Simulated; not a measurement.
# InP3: relaxation step by step

Recipe of this trial structure of InP3: random cell by space group and Wyckoff sites (Pmmm, No. 47). The dimensions are guesses.

```
CELL_PARAMETERS angstrom
3.51359 0.00000 0.00000
0.00000 3.66767 0.00000
0.00000 0.00000 7.61117
ATOMIC_POSITIONS crystal
In 0.00000 0.00000 0.00000
P 0.00000 0.50000 0.00000
P 0.00000 0.00000 0.23125
P 0.00000 0.00000 0.76875
```

These are results of an electronic-structure code, DFT PBE, scalar-relativistic, plane waves, PAW, not measurements. Cutoff 420 eV, Gaussian smearing, Γ-centred meshes. Cell and atoms relax first on a coarse mesh and then on a finer one. In between, the cell is made exact in the group found at 0.06 Å. In metals the finer mesh still leaves noise of several meV/atom or more. The steps can't lower the symmetry of their start. No spin polarisation.

Steps on the 6×6×2 mesh (4 atoms, 22 steps). The free energy counts from the last step; some steps are skipped; the plane-wave basis is renewed at times, which shifts energy and pressure.

| step | ΔF (meV/atom) | V (Å³/atom) | P (GPa) | largest force component (eV/Å) |
| --- | --- | --- | --- | --- |
| 1 | 6507.5 | 24.52 | 101.07 | 30.592 |
| 3 | 2268.5 | 28.03 | 31.02 | 5.323 |
| 6 | 1031.2 | 31.30 | 4.11 | 0.653 |
| 8 | 711.7 | 29.42 | -1.00 | 0.560 |
| 10 | 377.8 | 26.33 | -1.20 | 1.586 |
| 13 | 136.9 | 25.32 | -0.17 | 0.685 |
| 15 | 113.6 | 26.08 | 0.11 | 0.164 |
| 17 | 112.9 | 26.04 | -0.01 | 0.021 |
| 20 | 0.7 | 27.66 | 0.30 | 0.031 |
| 22 | 0.0 | 27.94 | -0.08 | 0.016 |

The relaxed structure, after a last relaxation on the converged mesh:

```cif
data_structure
_symmetry_space_group_name_H-M 'P 1'
_symmetry_Int_Tables_number 1
_cell_length_a 2.6388
_cell_length_b 5.3627
_cell_length_c 7.9817
_cell_angle_alpha 90.000
_cell_angle_beta 90.000
_cell_angle_gamma 90.000
_cell_volume 112.95
loop_
_atom_site_label
_atom_site_type_symbol
_atom_site_fract_x
_atom_site_fract_y
_atom_site_fract_z
_atom_site_occupancy
In1 In 0.00000 0.00000 0.00000 1
P1 P 0.00000 0.50000 0.00000 1
P2 P 0.00000 0.00000 0.37152 1
P3 P 0.00000 0.00000 0.62848 1
```

The symmetry stays Pmmm (No. 47). The volume per atom grows by 15.2 %, from 24.5 to 28.2 Å³. The shortest distance goes from 1.76 Å (In–P) to 2.05 Å (P–P). The energy falls by about 6.5 eV/atom (the start's value is from the coarse mesh). The end is written in a standard setting, so origin, axes and order of atoms can differ from the start's. Around In lie 2 In at 2.64 Å, 2 P at 2.68 Å and 2 P at 2.97 Å; P on a site of symmetry mmm is surrounded by 2 P at 2.64 Å and 2 In at 2.68 Å; P on a site of symmetry mm2 is surrounded by 1 P at 2.05 Å, 2 P at 2.64 Å and 1 In at 2.97 Å.

```json
{
  "Volume per atom": "28.24 Å³",
  "Density": "3.05 g/cm³",
  "Formation energy": "+0.64 eV/atom",
  "Gap on the 18×10×6 mesh of the 4-atom cell": "0 eV (a metal)"
}
```

Energies over the elements count from the elements' standard structures at the same level, with no fitted energy shifts. The references include black phosphorus.

The last run used Gaussian smearing of 0.10 eV. The reference form of P is held partly by dispersion forces, which this level lacks. A structure relaxed within its symmetry needn't be a true minimum. In all, the 3 runs took 3 min on 1 thread of Intel(R) Xeon(R) Platinum 8488C (Sapphire Rapids), with other jobs on the host. Another cell of InP3 relaxed alike, in R-3m (a cell as deposited in COD), lies 0.73 eV/atom lower, so this cell isn't the stable form at this level.
